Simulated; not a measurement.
# Sn2Ir (Fm-3m): notebook

One crystal, Sn2Ir, is run at these levels: PBEsol, LDA; tasks: phonons, elastic constants, single point, equation of state.

All numbers are computed with an electronic-structure code; they aren't measurements. Logs are shortened: lines on timing, memory, paths and dates and some standing lists are left out, and cuts for length are marked.

## Step 1: The crystal as given

It takes space group Fm-3m (No. 225, cubic). The conventional cell has a = 6.338 Å, b = 6.338 Å, c = 6.338 Å, α = 90.00°, β = 90.00°, γ = 90.00°. Ir (site symmetry m-3m) has 8 Sn at 2.74 Å as nearest neighbours. Sn (site symmetry -43m) has 4 Ir at 2.74 Å as nearest neighbours.

## Step 2: Phonons, PBEsol

File input.yaml:

```yaml
crystal:
  lattice:
    - [0.0, 3.169, 3.169]
    - [3.169, 0.0, 3.169]
    - [3.169, 3.169, 0.0]
  atoms:
    - { symbol: Ir, position: [0.0, 0.0, 0.0] }
    - { symbol: Sn, position: [0.75, 0.75, 0.75] }
    - { symbol: Sn, position: [0.25, 0.25, 0.25] }
hamiltonian:
  xc: pbesol
  pseudopotentials: { kind: paw }
kpoints:
  mp_grid: { grid: [6, 6, 6] }
scf:
  occupations: { method: fermi_dirac, width: 0.05 }
phonons:
  method: dfpt
```

Potentials or basis: built-in PAW.

The run is started by

```
> dft run input.yaml --threads 2 --pin off --max-ram 5632MiB --backend cpu --events-out ev --progress --plain --runs-dir out
```

What it wrote:

```text
Warning: RAYON_NUM_THREADS=2 ignored (pool sized by the plan → 2); use --threads N
zone centre: on kpoints.mp_grid the ground state, and the responses unless they are solved on pairs of k-points, stand on 30 of the mesh's 216 k-points, reduced under 8 symmetry operations, with k and −k counted as one. Each operation leaves every solved displacement unchanged or reverses it
Engine: dft, aarch64-unknown-linux-gnu
Pseudopotentials: kind: paw
Pseudopotential: Ir, paw, valence charge 17, recommended cutoff 420 eV (normal), Ir.paw
Pseudopotential: Sn, paw, valence charge 14, recommended cutoff 420 eV (normal), Sn.paw
Functional definition: PBEsol
  exchange = pbesol_x
  correlation = pbesol_c
Crystal: 3 atoms, lattice volume = 63.650 Å³
Basis set: ecut = 420 eV, 1243 PW (Γ), exchange–correlation on 60×60×60 points (8 copies of the dense FFT grid, shifted against one another)
Bands: 27, of which v1, the nominal top of the filled ones, is band 23 counted from 1 (22 counted from 0)
Symmetry: 48 space group operations
k-points: 30 of 216 (irreducible under 8 space group operations, time reversal used)
Non-local potential: Ir, projectors of the file, l = 0: 3, l = 1: 2, l = 2: 2, l = 3: 1
Non-local potential: Sn, projectors of the file, l = 0: 2, l = 1: 2, l = 2: 2, l = 3: 2
PAW form: soft (Blöchl's): semilocal exchange-correlation on the pseudo side does not see the compensation charge
PAW frozen core: Ir, regenerated for the run's functional, and the local potential with it (the file was generated under x = pbe(κ = 0.804, μ = 0.2195149727645171), c = pbe(β = 0.06672455060314922))
PAW frozen core: Sn, regenerated for the run's functional, and the local potential with it (the file was generated under x = pbe(κ = 0.804, μ = 0.2195149727645171), c = pbe(β = 0.06672455060314922))
PAW one-centre angular grid: Ir, 590 points (default); XC on 64 Gauss nodes
PAW one-centre angular grid: Sn, 590 points (default); XC on 64 Gauss nodes
Initial density: superposition of atomic densities (neutral atoms: chi_scale 0, normalization atom), corrected by the library's trained network
Initial wavefunctions: pseudopotential atomic-orbital guess
Functional: x = pbesol(κ = 0.804, μ = 0.12345679012345678), c = pbesol(β = 0.046)
SCF iter   1: F=—  HF=-23699.480526 eV  |F-HF|=—  |Δ(HF+E_count)|=         —  Δρ=3.75e-3  dr2=4.78e-3  ethr=1.77e-3  ⟨swp⟩=6.1  Hψ=3460  notcnv=0
preconditioner: auto → LDOS  [metal: Δε(μ)=0.072 eV  Ē_g=16.937 eV  σ=0.050 eV  W_gap=0.34  n_scr=14 (ndim 8)  ℏωp=28.3 eV  f_vac=0.036  D(μ)=2.17/eV (n_scr^D=14)  β→1.0]
SCF iter   2: F=—  HF=-23699.480627 eV  |F-HF|=—  |Δ(HF+E_count)|=   1.01e-4  Δρ=1.77e-3  dr2=1.51e-3  ethr=1.06e-5  ⟨swp⟩=2.0  Hψ=1737  notcnv=0  defer=3
SCF iter   3: F=—  HF=-23699.479610 eV  |F-HF|=—  |Δ(HF+E_count)|=   1.02e-3  Δρ=3.03e-4  dr2=3.54e-5  ethr=3.35e-6  ⟨swp⟩=2.0  Hψ=1379  notcnv=0  defer=3
SCF iter   4: F=—  HF=-23699.479608 eV  |F-HF|=—  |Δ(HF+E_count)|=   2.46e-6  Δρ=2.89e-5  dr2=3.86e-7  ethr=7.87e-8  ⟨swp⟩=2.1  Hψ=1338  notcnv=0  defer=3
SCF iter   5: F=—  HF=-23699.479609 eV  |F-HF|=—  |Δ(HF+E_count)|=   1.62e-6  Δρ=8.48e-6  dr2=4.43e-8  ethr=8.59e-10  ⟨swp⟩=2.0  Hψ=1105  notcnv=0  defer=3
SCF iter   6: F=—  HF=-23699.479609 eV  |F-HF|=—  |Δ(HF+E_count)|=   8.65e-9  Δρ=1.07e-6  dr2=2.22e-10  ethr=9.83e-11  ⟨swp⟩=2.0  Hψ=1433  notcnv=0  defer=3
SCF iter   7: F=—  HF=-23699.479609 eV  |F-HF|=—  |Δ(HF+E_count)|=  6.04e-10  Δρ=1.43e-7  dr2=1.26e-11  ethr=1.00e-12  ⟨swp⟩=7.3  Hψ=4047  notcnv=0
SCF iter   8: F=-23699.479609 eV  HF=-23699.479609 eV  |F-HF|=3.64e-12  |Δ(HF+E_count)|=  1.09e-11  Δρ=2.93e-8  dr2=6.06e-13  ethr=1.00e-12  ⟨swp⟩=5.6  Hψ=3129  notcnv=0
SCF 1 converged in 8 iterations: F = -23699.479609 eV  dr2 = 6.06e-13
DFPT response loops at Γ: preconditioner auto → Kerker (q_TF=auto, 2.575 Å⁻¹) (partly filled bands, converged f_vac=0.036); β = 1.00, the filter's whole step (`scf.mixing.beta` (0.50) is not read by the response loops under this deck's `scf.mixing.preconditioner`; to damp them name `kerker` or `kerker_dos`, under which they read `scf.mixing.beta`, and type it under 1.00, their step now; both keys bind the ground state too); Broyden in place of MSR1
SCF converged after 8 iterations
Free energy (F): -23699.479609 eV
Harris-Foulkes:  -23699.479609 eV  (|F-HF|=3.64e-12)
Internal energy: -23699.463204 eV  (E = F + TS)
E sigma→0 (E₀):  -23699.471407 eV
Entropy (-TS):   -0.016405 eV (-5.468 meV/atom)
Fermi energy:    14.671515 eV
--- Per-component energies (eV) ---
  E_band       = -307.622244
  E_kinetic    = 1003.433181
  E_local      = -3262.148282  (includes V_loc(G=0)·N_el)
  E_nonlocal   = 17.469458
  E_hartree    = 1691.357393
  E_xc         = -1025.297138
  E_vxc        = -494.535729  (∫ρ·V_xc dr)
  E_paw        = -17225.746603  (= ΣΔE_a)
  E_vpaw       = -954.555694  (= ΣTr[D̂ρ^β])
  E_aug_tail   = 0.000061  (compensation charges beyond the density's cutoff)
  E_ewald      = -4899.366238
  E_core_change = 0.834964  (= ΣΔE_core)
  E_smearing   = -0.016405  (= −TS)
  E_closure    = -0.000000  (closes the sum)
  Σ components = -23699.479609   (vs F -23699.479609, Δ=0.00e0)
--- Band table (eV; the first three rows and the last of 30) ---
  k-point 0: bands = ["-76.9013", "-33.8144", "-33.8144", "-33.8144", "-6.8074", "-6.8074", "-6.6877", "-6.6877", "-6.6877", "-6.5266", "-6.5266", "-6.5266", "-6.3908", "-6.3908", "3.0647", "10.2318", "10.2318", "10.2318", "12.4290", "12.4971", "12.4971", "18.2516", "18.2516", "18.2516", "18.5841", "18.5841", "18.5841"]
  k-point 1: bands = ["-76.9013", "-33.8147", "-33.8144", "-33.8144", "-6.7799", "-6.7799", "-6.6847", "-6.6767", "-6.6767", "-6.5367", "-6.5367", "-6.5334", "-6.4198", "-6.4198", "3.4076", "9.1702", "10.4001", "10.4001", "12.3845", "12.3845", "13.5899", "15.3587", "16.9170", "16.9170", "18.2171", "18.8039", "18.8039"]
  k-point 2: bands = ["-76.9012", "-33.8154", "-33.8145", "-33.8145", "-6.7050", "-6.7050", "-6.6637", "-6.6467", "-6.6467", "-6.5649", "-6.5649", "-6.5624", "-6.4975", "-6.4975", "4.3783", "7.6465", "10.7224", "10.7224", "12.3548", "12.3548", "12.6255", "15.3984", "15.3984", "15.4335", "17.4563", "18.8193", "18.8193"]
  k-point 29: bands = ["-76.9012", "-33.8156", "-33.8150", "-33.8147", "-6.7443", "-6.6976", "-6.6885", "-6.6288", "-6.6042", "-6.5989", "-6.5851", "-6.5354", "-6.5278", "-6.4479", "6.6388", "7.2493", "8.6418", "10.2189", "12.0054", "12.1606", "12.1654", "12.6164", "13.6324", "16.8620", "18.9997", "19.6152", "21.9725"]
--- Phonons (Γ-DFPT): 2 representative perturbations + reference, on 30 of 216 k-points (Σ response iterations 6) ---
  k mesh reduced under 8 symmetry operations, with k and −k counted as one. Each operation leaves every solved displacement unchanged or reverses it
  ASR residual: 9.735e-5 → 0.000e0 eV/Å²; symmetrization residual: 4.934e-5 eV/Å²
  ASR residual per site (eV/Å²): 9.74e-5 2.94e-5 2.94e-5
  Γ frequencies (cm⁻¹): 0.00 0.00 0.00 137.36 137.36 137.36 144.09 144.09 144.09
  non-analytic LO–TO correction: not included (Born effective charges unavailable; polar crystals: no LO–TO splitting at Γ)
```

Run time: 11 s. Hardware: 2 threads of Arm Neoverse V1, shared host; peak memory 0.48 GiB.

Results:

```yaml
Free_energy: -23699.4796 eV
Band_gap_on_the_k_mesh: none (metal or under the smearing width)
Highest_phonon_frequency_at_Γ: 144 cm⁻¹
```

Phonon frequencies in cm⁻¹ (negative: imaginary):
| q point | frequencies |
| --- | --- |
| (0.000, 0.000, 0.000) | 0 0 0 137 137 137 144 144 144 |

Caveat: the PAW data sets come from PBE, with cores solved anew for the run's functional, which leaves a small shift of forces and pressure. The run has no spin-orbit coupling, so splittings on Ir are missing.

## Step 3: Elastic constants, PBEsol

Changes to input.yaml since step 2:

```diff
@@ -16,3 +16,7 @@
   occupations: { method: fermi_dirac, width: 0.05 }
-phonons:
-  method: dfpt
+output:
+  forces: true
+  stress: true
+elastic:
+  mode: clamped_ion
+  stencil: two_point
```

Potentials or basis: built-in PAW.

The run is started by

```
> dft run input.yaml --threads 2 --pin off --max-ram 5632MiB --backend cpu --events-out ev --progress --plain --runs-dir out
```

What it wrote:

```text
Warning: RAYON_NUM_THREADS=2 ignored (pool sized by the plan → 2); use --threads N
[... 7 set-up lines as earlier in the session ...]
Crystal: 3 atoms, lattice volume = 63.650 Å³
Basis set: ecut = 420 eV, 1243 PW (Γ), exchange–correlation on 60×60×60 points (8 copies of the dense FFT grid, shifted against one another)
Bands: 27, of which v1, the nominal top of the filled ones, is band 23 counted from 1 (22 counted from 0)
[... 1 set-up line as earlier in the session ...]
Space group: Fm-3m (ITA 225), of the structure as read, at distance tolerance 4.0e-5 Å
k-points: 16 of 216
[... 10 set-up lines as earlier in the session ...]
SCF iter   1: F=—  HF=-23699.480529 eV  |F-HF|=—  |Δ(HF+E_count)|=         —  Δρ=3.75e-3  dr2=4.77e-3  ethr=1.77e-3  ⟨swp⟩=6.0  Hψ=1832  notcnv=0
preconditioner: auto → LDOS  [metal: Δε(μ)=0.072 eV  Ē_g=16.937 eV  σ=0.050 eV  W_gap=0.34  n_scr=14 (ndim 8)  ℏωp=28.3 eV  f_vac=0.036  D(μ)=2.17/eV (n_scr^D=14)  β→1.0]
SCF iter   2: F=—  HF=-23699.480621 eV  |F-HF|=—  |Δ(HF+E_count)|=   9.21e-5  Δρ=1.77e-3  dr2=1.50e-3  ethr=1.06e-5  ⟨swp⟩=2.0  Hψ=926  notcnv=0  defer=2
SCF iter   3: F=—  HF=-23699.479608 eV  |F-HF|=—  |Δ(HF+E_count)|=   1.01e-3  Δρ=3.03e-4  dr2=3.54e-5  ethr=3.34e-6  ⟨swp⟩=2.0  Hψ=729  notcnv=0  defer=2
SCF iter   4: F=—  HF=-23699.479607 eV  |F-HF|=—  |Δ(HF+E_count)|=   1.03e-6  Δρ=2.89e-5  dr2=3.90e-7  ethr=7.88e-8  ⟨swp⟩=2.1  Hψ=709  notcnv=0  defer=2
SCF iter   5: F=—  HF=-23699.479609 eV  |F-HF|=—  |Δ(HF+E_count)|=   2.39e-6  Δρ=8.39e-6  dr2=4.32e-8  ethr=8.67e-10  ⟨swp⟩=2.0  Hψ=599  notcnv=0  defer=2
SCF iter   6: F=—  HF=-23699.479609 eV  |F-HF|=—  |Δ(HF+E_count)|=   8.40e-9  Δρ=1.06e-6  dr2=2.19e-10  ethr=9.60e-11  ⟨swp⟩=2.0  Hψ=754  notcnv=0  defer=2
SCF iter   7: F=—  HF=-23699.479609 eV  |F-HF|=—  |Δ(HF+E_count)|=  5.93e-10  Δρ=1.41e-7  dr2=1.22e-11  ethr=4.86e-13 (applied; sched 1.00e-12)  ⟨swp⟩=2.7  Hψ=810  notcnv=0  defer=2
SCF iter   8: F=—  HF=-23699.479609 eV  |F-HF|=—  |Δ(HF+E_count)|=    0.00e0  Δρ=2.85e-8  dr2=5.66e-13  ethr=2.72e-14 (applied; sched 1.00e-12)  ⟨swp⟩=2.1  Hψ=592  notcnv=0  defer=2
SCF iter   9: F=-23699.479609 eV  HF=-23699.479609 eV  |F-HF|=3.64e-12  |Δ(HF+E_count)|=  7.28e-12  Δρ=2.58e-9  dr2=2.05e-15  ethr=1.00e-12  ⟨swp⟩=5.4  Hψ=1441  notcnv=0
SCF 1 converged in 9 iterations: F = -23699.479609 eV  dr2 = 2.05e-15
Crystal: 3 atoms, lattice volume = 63.522 Å³
Symmetry: 16 space group operations
k-points: 30 of 216
Initial density: handed on by an earlier stage of this run
Initial wavefunctions: those handed on with the density
iter 1 solved again at ethr=3.22e-8 eV; its pass at ethr=3.10e-3 eV (dr2=1.45e-5 eV) is discarded
[... 35 lines left out ...]
SCF iter   3: F=—  HF=-23699.479584 eV  |F-HF|=—  |Δ(HF+E_count)|=  5.46e-11  Δρ=5.07e-7  dr2=1.95e-10  ethr=1.06e-12  ⟨swp⟩=2.0  Hψ=2276  notcnv=0  defer=3
SCF iter   4: F=—  HF=-23699.479584 eV  |F-HF|=—  |Δ(HF+E_count)|=  2.18e-11  Δρ=1.80e-7  dr2=2.74e-11  ethr=4.34e-13 (applied; sched 1.00e-12)  ⟨swp⟩=2.7  Hψ=2084  notcnv=0  defer=3
SCF iter   5: F=—  HF=-23699.479584 eV  |F-HF|=—  |Δ(HF+E_count)|=  1.09e-11  Δρ=3.33e-8  dr2=7.60e-13  ethr=6.10e-14 (applied; sched 1.00e-12)  ⟨swp⟩=2.0  Hψ=1445  notcnv=0  defer=3
SCF iter   6: F=-23699.479584 eV  HF=-23699.479584 eV  |F-HF|=0.00e0  |Δ(HF+E_count)|=    0.00e0  Δρ=5.63e-9  dr2=1.67e-14  ethr=1.00e-12  ⟨swp⟩=4.9  Hψ=4332  notcnv=0
SCF 5 converged in 6 iterations: F = -23699.479584 eV  dr2 = 1.67e-14
SCF converged after 9 iterations
Free energy (F): -23699.479609 eV
Harris-Foulkes:  -23699.479609 eV  (|F-HF|=3.64e-12)
Internal energy: -23699.463204 eV  (E = F + TS)
E sigma→0 (E₀):  -23699.471407 eV
Entropy (-TS):   -0.016405 eV (-5.468 meV/atom)
Fermi energy:    14.671515 eV
--- Per-component energies (eV) ---
  E_band       = -307.622239
  E_kinetic    = 1003.433170
  E_local      = -3262.148246  (includes V_loc(G=0)·N_el)
  E_nonlocal   = 17.469452
  E_hartree    = 1691.357369
  E_xc         = -1025.297137
  E_vxc        = -494.535727  (∫ρ·V_xc dr)
  E_paw        = -17225.746599  (= ΣΔE_a)
  E_vpaw       = -954.555690  (= ΣTr[D̂ρ^β])
  E_aug_tail   = 0.000061  (compensation charges beyond the density's cutoff)
  E_ewald      = -4899.366238
  E_core_change = 0.834964  (= ΣΔE_core)
  E_smearing   = -0.016405  (= −TS)
  E_closure    = 0.000000  (closes the sum)
  Σ components = -23699.479609   (vs F -23699.479609, Δ=0.00e0)
--- Forces (eV/Å), atoms counted from 1 ---
  atom   1  Ir    -0.00000000     0.00000000    -0.00000000
  atom   2  Sn     0.00000000    -0.00000000    -0.00000000
  atom   3  Sn     0.00000000     0.00000000     0.00000000
  max |Σ_I F_I| component: 7.40e-17 eV/Å
--- Stress (GPa, compression-positive) ---
        0.486890      -0.000000      -0.000000
        0.000000       0.486890       0.000000
        0.000000       0.000000       0.486890
  P = ⅓ Tr σ = 0.4869 GPa (4.869 kbar)
--- Band table (eV; the first three rows and the last of 16) ---
  k-point 0: bands = ["-76.9013", "-33.8144", "-33.8144", "-33.8144", "-6.8074", "-6.8074", "-6.6877", "-6.6877", "-6.6877", "-6.5266", "-6.5266", "-6.5266", "-6.3908", "-6.3908", "3.0647", "10.2318", "10.2318", "10.2318", "12.4290", "12.4971", "12.4971", "18.2516", "18.2516", "18.2516", "18.5841", "18.5841", "18.5841"]
  k-point 1: bands = ["-76.9013", "-33.8147", "-33.8144", "-33.8144", "-6.7799", "-6.7799", "-6.6847", "-6.6767", "-6.6767", "-6.5367", "-6.5367", "-6.5334", "-6.4198", "-6.4198", "3.4076", "9.1702", "10.4001", "10.4001", "12.3845", "12.3845", "13.5899", "15.3587", "16.9170", "16.9170", "18.2171", "18.8039", "18.8039"]
  k-point 2: bands = ["-76.9012", "-33.8154", "-33.8145", "-33.8145", "-6.7050", "-6.7050", "-6.6637", "-6.6467", "-6.6467", "-6.5649", "-6.5649", "-6.5624", "-6.4975", "-6.4975", "4.3783", "7.6465", "10.7224", "10.7224", "12.3548", "12.3548", "12.6255", "15.3984", "15.3984", "15.4335", "17.4563", "18.8193", "18.8193"]
  k-point 15: bands = ["-76.9012", "-33.8156", "-33.8150", "-33.8147", "-6.7443", "-6.6976", "-6.6885", "-6.6288", "-6.6042", "-6.5989", "-6.5851", "-6.5354", "-6.5278", "-6.4479", "6.6388", "7.2493", "8.6418", "10.2189", "12.0054", "12.1606", "12.1654", "12.6164", "13.6324", "16.8620", "18.9997", "19.6152", "21.9725"]
--- Elastic constants: 2 strain directions × 2 members + reference (group order 48) ---
  dense FFT box of the reference and of every strained cell: 30×30×30
  strains applied: 11, 23; error gains: componentwise 1.00 (the most a stress slope's error grows in a printed constant), spectral 1.73 (1 for all six strains in a standard setting)
  C = ∂σ_k/∂η_j (tension-positive GPa; Voigt order 11 22 33 23 13 12):
       168.642    109.042    109.042     -0.000     -0.000      0.000
       109.042    168.642    109.042      0.000     -0.000      0.000
       109.042    109.042    168.642      0.000      0.000      0.000
        -0.000      0.000      0.000     41.943     -0.000      0.000
        -0.000     -0.000      0.000      0.000     41.943     -0.000
        -0.000      0.000      0.000      0.000      0.000     41.943
  reference stress σ⁰ (GPa):     -0.487     -0.487     -0.487     -0.000      0.000     -0.000
  C* (energy form; C + prestress term) asymmetry max|C*_kj − C*_jk| = 4.263e-14 GPa — a small one proves nothing (zero by symmetry where the batch's group is 432, −43m or m−3m); a large one is finite-difference/SCF noise where every solve meets its electron count
  moduli (Voigt/Reuss/Hill, GPa): K = 128.91/128.91/128.91   G = 37.09/36.06/36.58   E = 100.24   ν = 0.370
  mechanically stable: yes (min eigenvalue of sym C = 41.94 GPa)
  strain η (Voigt 11):  stress-route row diagonal C_11 = 168.64 GPa, energy-path curvature d²(F+E_count+ΔE)/dδ²/Ω₀ = 168.60 GPa
         δ    σ_11 (GPa)             F (eV)   n_scf  n_hpsi   n_pw
    -2.000e-3      -0.8259      -23699.4791094       8   15447   1258
     2.000e-3      -0.1514      -23699.4798615       6   12777   1267
  strain η (Voigt 23):  stress-route row diagonal C_44 = 41.94 GPa, energy-path curvature d²(F+E_count+ΔE)/dδ²/Ω₀ = 42.10 GPa
         δ    σ_23 (GPa)             F (eV)   n_scf  n_hpsi   n_pw
    -2.000e-3      -0.0839      -23699.4795841       7   22330   1261
     2.000e-3       0.0839      -23699.4795841       6   18411   1261
```

Run time: 10 s. Hardware: 2 threads of Arm Neoverse V1, shared host; peak memory 0.36 GiB.

What came out:

```yaml
Free_energy: -23699.4796 eV
Pressure: 0.5 GPa
Band_gap_on_the_k_mesh: none (metal or under the smearing width)
Clamped-ion_elastic_constants_C11_C12_C44: 169, 109, 42 GPa
Voigt_bulk_modulus: 129 GPa
```

Elastic tensor in Voigt notation (GPa, ions clamped, in the Cartesian axes of the cell as first typed):
```
169 109 109   0   0   0
109 169 109   0   0   0
109 109 169   0   0   0
  0   0   0  42   0   0
  0   0   0   0  42   0
  0   0   0   0   0  42
```

Caveat: elastic constants of metals need much finer meshes, so these are rough; the PAW data sets come from PBE, with cores solved anew for the run's functional, which leaves a small shift of forces and pressure.

## Step 4: Single point, LDA, 19.94 Å³/atom (volume scaled by 0.94)

File input.yaml:

```yaml
crystal:
  lattice:
    - [0.0, 3.1043083785, 3.1043083785]
    - [3.1043083785, 0.0, 3.1043083785]
    - [3.1043083785, 3.1043083785, 0.0]
  atoms:
    - { symbol: Ir, position: [0.0, 0.0, 0.0] }
    - { symbol: Sn, position: [0.75, 0.75, 0.75] }
    - { symbol: Sn, position: [0.25, 0.25, 0.25] }
hamiltonian:
  xc: lda
  pseudopotentials: { kind: paw }
kpoints:
  mp_grid: { grid: [7, 7, 7] }
scf:
  occupations: { method: fermi_dirac, width: 0.05 }
output:
  forces: true
  stress: true
  eigenvalues: true
  write_density: true
  write_potential: true
  elf: true
  volumetric_format: npy
```

The run is started by

```
> dft run input.yaml --threads 2 --pin off --max-ram 5632MiB --backend cpu --events-out ev --progress --plain --runs-dir out
```

It took 1.7 s on 2 threads of Arm Neoverse V1, shared host; peak memory 0.31 GiB.

Results (log left out):

```yaml
Free_energy: -23423.3089 eV
Pressure: 6.6 GPa
Band_gap_on_the_k_mesh: none (metal or under the smearing width)
```

Caveat: the PAW data sets come from PBE, with cores solved anew for the run's functional, which leaves a small shift of forces and pressure.

[end of part 1 of 2]
